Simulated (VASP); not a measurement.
HoAg: hyperfine couplings with PBEsol+rVV10

Crystal: HoAg.

```xyz
2
Lattice="3.7717 0.0000 0.0000 0.0000 3.7717 0.0000 0.0000 0.0000 3.7717" Properties=species:S:1:pos:R:3 pbc="T T T"
Ho    1.8858    1.8858    1.8858
Ag    0.0000    0.0000    0.0000
```

The cell isn't the ideal one: volume scaled by 1.15.

```json
{
 "Program": "VASP 6.6.1",
 "Task": "hyperfine couplings",
 "Functional": "PBEsol",
 "Dispersion": "rVV10",
 "Potentials or basis": "VASP PAW PBE potentials, release 64 (Ho, Ag)",
 "Cutoff": "500 eV",
 "k mesh": "7 × 7 × 7",
 "Occupations": "gaussian, width 0.05 eV",
 "Spin": "collinear spin, ferromagnetic start",
 "Starting moments": "[4.0, 0.0] μB",
 "Fixed moment": "2 μB",
 "Further INCAR settings": "ALGO = Normal; EDIFF = 1e-06"
}
```

```
Pressure                                              : -5.1 GPa
Net moment                                            : 2.00 μB per cell
Site moments                                          : Ho +2.99; Ag -0.20 μB
Valence electrons inside the program's atomic spheres : Ho 18.54; Ag 9.83
```

Hyperfine coupling, principal values (MHz):
| atom | values |
| --- | --- |
| 1 Ho | 48.5, 48.5, 48.5 |
| 2 Ag | -46.8, -46.8, -46.8 |

It took 3.2 min on 1 thread of Intel(R) Xeon(R) 6975P-C (Granite Rapids), on a shared host, peak memory 0.3 GiB.

Caveat: the magnetic or orbital state may not be the lowest; the moment is held away from its start; the PAW data sets were made with another functional, which shifts forces and pressure a little; the total moment is fixed, so each spin has its own Fermi level. The state reached can hang on the start; a lower one may exist.
